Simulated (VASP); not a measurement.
# Ta2C (P1) in VASP: single point with RPBE+D3(BJ)

Aim: the single point of Ta2C with RPBE+D3(BJ).

Everything below comes from runs of VASP 6.6.1. Logs are shortened: lines on timing, memory, paths and dates and some standing lists are left out, and cuts for length are marked.

**1. The cell of the first run**

The typed cell holds 3 atoms: a = 3.106 Å, b = 3.106 Å, c = 4.946 Å, α = 90.00°, β = 90.00°, γ = 120.00°.

**2. Single point, RPBE+D3(BJ) (atoms moved at random, drawn with an rms of 0.15 Å)**

INCAR reads:

```
SYSTEM = Ta2C
PREC     = Accurate       ! precision mode
ENCUT    = 520            ! plane-wave cutoff, eV
EDIFF    = 1E-6           ! SCF threshold, eV
ISMEAR   = 1              ! smearing method
SIGMA    = 0.1            ! smearing width, eV
LREAL    = .False.        ! projectors in reciprocal space
LASPH    = .True.         ! aspherical terms in the spheres
NELM     = 100            ! most SCF steps
ALGO     = Normal         ! electronic algorithm
ISIF     = 2              ! what is computed and relaxed
LWAVE    = .False.        ! write WAVECAR
LCHARG   = .True.         ! write CHGCAR
GGA      = RP             ! functional
IVDW     = 12             ! dispersion correction
LELF     = .True.         ! ELF
LVHAR    = .True.       
NBANDS   = 20             ! bands
```

KPOINTS reads:

```
regular mesh
0
Gamma
  8 8 4
  0 0 0
```

POSCAR reads:

```
Ta2C
1.0
    3.1059000000      0.0000000000      0.0000000000
   -1.5529500000      2.6897883016      0.0000000000
    0.0000000000      0.0000000000      4.9464000000
Ta C
2 1
Direct
    0.6469290000      0.3208830000      0.7592350000
    0.2694490000      0.6470350000      0.2498570000
   -0.0109270000     -0.0211050000     -0.0157800000
```

Potentials or basis: VASP PAW PBE potentials, release 64 (Ta_pv, C).

Started as:

```bash
$ cat potpaw_PBE.64/Ta_pv/POTCAR potpaw_PBE.64/C/POTCAR > POTCAR
$ mpirun -np 1 vasp_std > vasp.out
```

OUTCAR:

```text
SYSTEM = Ta2C
   PREC = Accurate
   ENCUT = 520
   EDIFF = 1E-6
   ISMEAR = 1
   LREAL = .False.
   LASPH = .True.
   NELM = 100
   ISIF = 2
   GGA = RP
   IVDW = 12
 IVDW          = 12

 ion  position               nearest neighbor table
   1  0.647  0.321  0.759-   3 2.09   3 2.09   3 2.15   2 2.95   2 3.03   2 3.03   2 3.08   2 3.11
                             2 3.15
   2  0.269  0.647  0.250-   3 2.11   3 2.23   3 2.34   1 2.95   1 3.03   1 3.03   1 3.08   1 3.11
                             1 3.15
   3  0.989  0.979  0.984-   1 2.09   1 2.09   2 2.11   1 2.15   2 2.23   2 2.34

  LATTYP: Found a hexagonal cell.
 ALAT       =     3.1059000000
 C/A-ratio  =     1.5925818603

  Lattice vectors:

 A1 = (   3.1059000000,   0.0000000000,   0.0000000000)
 A2 = (  -1.5529500000,   2.6897883016,   0.0000000000)
 A3 = (   0.0000000000,   0.0000000000,   4.9464000000)

Analysis of symmetry for initial positions (statically):
=====================================================================
 Subroutine PRICEL returns:
 Original cell was already a primitive cell.

 Routine SETGRP: Setting up the symmetry group for a
 hexagonal supercell.

 Subroutine GETGRP returns: Found  1 space group operations
 (whereof  1 operations were pure point group operations)
 out of a pool of 24 trial point group operations.

The static configuration has the point symmetry C_1 .

Analysis of symmetry for dynamics (positions and initial velocities):
=====================================================================
 Subroutine PRICEL returns:
 Original cell was already a primitive cell.

 Routine SETGRP: Setting up the symmetry group for a
 hexagonal supercell.

 Subroutine GETGRP returns: Found  1 space group operations
 (whereof  1 operations were pure point group operations)
 out of a pool of 24 trial point group operations.

The dynamic configuration has the point symmetry C_1 .

 Subroutine INISYM returns: Found  1 space group operations
 (whereof  1 operations are pure point group operations),
 and found     1 'primitive' translations

----------------------------------------------------------------------------------------

                                     Primitive cell

  volume of cell :      41.3233

  direct lattice vectors                    reciprocal lattice vectors
[... 85 lines left out ...]
   LSORBIT =      F    spin-orbit coupling
   LASPH  =      T    aspherical Exc in radial PAW
   ENCUT  =  520.0 eV  38.22 Ry    6.18 a.u.   5.77  5.77  9.20*2*pi/ulx,y,z
   NELM   =    100;   NELMIN=  2; NELMDL= -5     # of ELM steps
   EDIFF  = 0.1E-05   stopping-criterion for ELM
   LREAL  =      F    real-space projection
   EDIFFG = 0.1E-04   stopping-criterion for IOM
   NSW    =      0    number of steps for IOM
   IBRION =     -1    ionic relax: 0-MD 1-quasi-New 2-CG
   NFREE  =      0    steps in history (QN), initial steepest desc. (CG)
   ISIF   =      2    stress and relaxation
   ISYM   =      2    0-nonsym 1-usesym 2-fastsym
   POTIM  = 0.5000    time-step for ionic-motion
   TEBEG  =    0.0;   TEEND  =   0.0 temperature during run
   PSTRESS=    0.0 pullay stress
   NELECT =      26.0000    total number of electrons
   NUPDOWN=      -1.0000    fix difference up-down
   EMIN   =  10.00;   EMAX   =-10.00  energy-range for DOS
   EFERMI =   0.00;   METHOD = LEGACY
   ISMEAR =     1;   SIGMA  =   0.10  broadening in eV -4-tet -1-fermi 0-gaus
   EFERMI_NEDOS =   21; number of points for ismear=-14 and -15
   IALGO  =     38    algorithm
   IMIX   =      4    mixing-type and parameters
     AMIX     =   0.40;   BMIX     =  1.00
     AMIX_MAG =   1.60;   BMIX_MAG =  1.00
  volume/ion in A,a.u.               =      13.77        92.95
  Fermi-wavevector in a.u.,A,eV,Ry     =   1.402817  2.650940 26.774843  1.967895
  Thomas-Fermi vector in A             =   2.525541
   LORBIT       =      0    0 simple, 1 ext, 2 COOP (PROOUT), +10 PAW based schemes
   GGA     = RP    functional components
   LHFCALC =     F    Hartree Fock is set to
   AEXX    =    0.0000 exact exchange contribution
   IVDW    =    12    specifies the selected vdW correction
   LEPSILON=     F    determine dielectric tensor
   LRPA    =     F    only Hartree local field effects (RPA)
 non-spin polarized calculation
 Methfessel and Paxton  Order N= 1 SIGMA  =   0.10
  energy-cutoff  :      520.00
  volume of cell :       41.32
 maximum number of plane-waves:      1132
   NGX = 11   NGY = 11   NGZ = 19

 number of electron      26.0000001 magnetization

 Free energy of the ion-electron system (eV)
  ---------------------------------------------------
  ext. energy  EPLUGINS =         0.00000000
  ---------------------------------------------------
  free energy    TOTEN  =       -32.87813195 eV

  energy without entropy =      -32.87784526  energy(sigma->0) =      -32.87803639

 E-fermi :   6.6715     XC(G=0): -12.6926

 val. band max:        6.6469058106   @ k =  -0.1250  -0.2500  -0.2500
 cond. band min:       6.6792127902   @ k =  -0.2500   0.1250   0.2500
 fundamental gap:      0.0323069796
 Fermi energy:         6.6714666195

 k-point     1 :       0.0000    0.0000    0.0000
  band No.  band energies     occupation
      1     -28.2503      2.00000
      2     -27.5836      2.00000
      3     -27.5457      2.00000
      4     -27.4692      2.00000
      5     -27.4362      2.00000
      6     -27.3530      2.00000
[... 541 lines left out ...]
     19      12.3879      0.00000
     20      13.0175      0.00000

 [... further k-points ...]

------------------------ aborting loop because EDIFF is reached ----------------------------------------

 Edisp (eV)  -10.15381

 E8    (eV) :    -7.3597

  FORCE on cell =-STRESS in cart. coord.  units (eV):
  Direction    XX          YY          ZZ          XY          YZ          ZX
  --------------------------------------------------------------------------------------
  -------------------------------------------------------------------------------------
  Total      -7.41329    -7.47600    -6.80837     0.16017    -0.07215     0.92193
  in kB    -287.42631  -289.85804  -263.97269     6.21013    -2.79724    35.74477
  external pressure =     -280.42 kB  Pullay stress =        0.00 kB

 VOLUME and BASIS-vectors are now :
 -----------------------------------------------------------------------------
  energy-cutoff  :      520.00
  volume of cell :       41.32
      direct lattice vectors                 reciprocal lattice vectors
     3.105900000  0.000000000  0.000000000     0.321967868  0.185888235  0.000000000
    -1.552950000  2.689788302  0.000000000     0.000000000  0.371776470  0.000000000
     0.000000000  0.000000000  4.946400000     0.000000000  0.000000000  0.202167233

 POSITION                                       TOTAL-FORCE (eV/Angst)
 -----------------------------------------------------------------------------------
      1.51098      0.86311      3.75548         0.320380     -0.343759     -2.447022
     -0.16793      1.74039      1.23589         1.641966     -0.141496      0.730094
      1.55179      2.63302      4.86835        -1.962346      0.485255      1.716929
 -----------------------------------------------------------------------------------
    total drift:                               -0.000069      0.000037     -0.000043

  FREE ENERGIE OF THE ION-ELECTRON SYSTEM (eV)
  ---------------------------------------------------
  free  energy   TOTEN  =       -43.0319445396 eV

  energy  without entropy=      -43.0316578427  energy(sigma->0) =      -43.03184897
```

OSZICAR:

```text
N       E                     dE             d eps       ncg     rms          rms(c)
DAV:   1     0.201082387608E+03    0.20108E+03   -0.14809E+04  5280   0.135E+03
DAV:   2    -0.287351854559E+02   -0.22982E+03   -0.22449E+03  5904   0.379E+02
DAV:   3    -0.369260303884E+02   -0.81908E+01   -0.80917E+01  6724   0.648E+01
DAV:   4    -0.370180288103E+02   -0.91998E-01   -0.91784E-01  6500   0.678E+00
DAV:   5    -0.370188326633E+02   -0.80385E-03   -0.80368E-03  6504   0.605E-01    0.288E+01
DAV:   6    -0.330689082952E+02    0.39499E+01   -0.19055E+01  6404   0.254E+01    0.121E+01
DAV:   7    -0.329210294751E+02    0.14788E+00   -0.15555E+00  6060   0.866E+00    0.593E+00
DAV:   8    -0.328910563961E+02    0.29973E-01   -0.34580E-01  6456   0.517E+00    0.116E+00
DAV:   9    -0.328789107051E+02    0.12146E-01   -0.90940E-02  6860   0.264E+00    0.319E-01
DAV:  10    -0.328781477225E+02    0.76298E-03   -0.88400E-03  5904   0.736E-01    0.150E-01
DAV:  11    -0.328781533571E+02   -0.56345E-05   -0.14581E-03  6676   0.311E-01    0.572E-02
DAV:  12    -0.328781334424E+02    0.19915E-04   -0.16976E-04  6220   0.983E-02    0.217E-02
DAV:  13    -0.328781322224E+02    0.12201E-05   -0.13951E-05  6104   0.270E-02    0.529E-03
DAV:  14    -0.328781319530E+02    0.26937E-06   -0.13202E-06  3728   0.807E-03
   1 F= -.43031945E+02 E0= -.43031849E+02  d E =-.286697E-03
```

Run time: 69 s. Hardware: 1 thread of Intel Xeon Platinum 8259CL at 2.50GHz (Skylake/Cascade Lake), shared host; peak memory 0.24 GiB.

Results:

* Free energy: -43.0319 eV
* Pressure: -28.0 GPa
* Largest force: 2.652 eV/Å
* Band gap on the k mesh: none (metal or under the smearing width)
* Dispersion energy per atom: -3.385 eV

Forces in eV/Å, atoms in the order of the input:
```
Ta   0.320 -0.344 -2.447
Ta   1.642 -0.141  0.730
C   -1.962  0.485  1.717
```

Stress tensor (GPa, compression positive):
```
-28.74   0.62   3.57
  0.62 -28.99  -0.28
  3.57  -0.28 -26.40
```

Levels at points of the mesh, in eV from the Fermi level:
| k point | band 11 | band 12 | band 13 | band 14 | band 15 | band 16 |
| --- | --- | --- | --- | --- | --- | --- |
| (0.00, 0.00, 0.00) | -3.03 | -0.20 | 0.33 | 0.55 | 0.82 | 1.41 |
| (0.50, 0.00, 0.00) | -3.51 | -1.77 | -0.60 | 3.36 | 3.74 | 4.56 |
| (0.00, 0.50, 0.00) | -3.44 | -1.78 | -0.34 | 3.17 | 3.32 | 4.47 |
| (0.50, 0.50, 0.00) | -3.58 | -1.80 | -0.15 | 3.17 | 3.38 | 4.57 |
| (0.00, 0.00, 0.50) | -1.95 | -1.48 | -0.34 | -0.23 | 2.39 | 2.88 |
| (0.50, 0.00, 0.50) | -2.54 | -1.18 | -1.03 | 1.69 | 2.34 | 4.14 |
| (0.00, 0.50, 0.50) | -2.51 | -1.23 | -0.98 | 1.46 | 2.21 | 4.11 |
| (0.50, 0.50, 0.50) | -2.70 | -1.28 | -0.88 | 1.61 | 1.94 | 4.11 |

Caveat: the pressure on the cell as given is tens of GPa; the PAW data sets were made with another functional, which shifts forces and pressure a little; pairwise dispersion overbinds metals, which lowers pressure and volume. The run has no spin-orbit coupling, so splittings on Ta are missing.
